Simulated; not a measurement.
A plane-wave DFT run (scalar-relativistic PAW potentials unless the input names others): input and command.

```yaml
crystal:
  lattice:
    - [1.6493463315, 0.9522505485, 8.1266963731]
    - [-1.6493463315, 0.9522505485, 8.1266963731]
    - [0.0, -1.904501097, 8.1266963731]
  atoms:
    - { symbol: In, position: [0.0, 0.0, 0.0] }
    - { symbol: In, position: [0.7778183045, 0.7778183045, 0.7778183045] }
    - { symbol: In, position: [0.2221816955, 0.2221816955, 0.2221816955] }
basis:
  ecutwfc: "30 meV"
kpoints:
  mp_grid: { grid: [15, 15, 15] }
hamiltonian:
  xc: r2scan
scf:
  occupations: { method: gaussian, width: 0.1 }
  max_iter: 50
output:
  forces: true
  eigenvalues: true
  stress: true
```

```bash
dft run input.yaml --threads 1 --pin off --max-ram 2560MiB --backend cpu --events-out ev --progress --plain --runs-dir out
```

Problem. What is wrong with this input?

Solution. The program refuses it, because of a cutoff in the wrong unit (basis.ecutwfc: 500 → "30 meV"). With the sound run's settings it is accepted.

Abridged log:
```
Error: inconsistent input (basis.ecutwfc, kpoints): the smallest per-k basis holds n_pw = 0 plane waves (k-point 1, counted from 0 among those solved) but the deck needs at least 21 band(s) per channel, and no run solves more bands than the smallest per-k basis has plane waves; raise basis.ecutwfc until the smallest per-k basis, which caps the automatic band count, holds at least 21 plane waves
```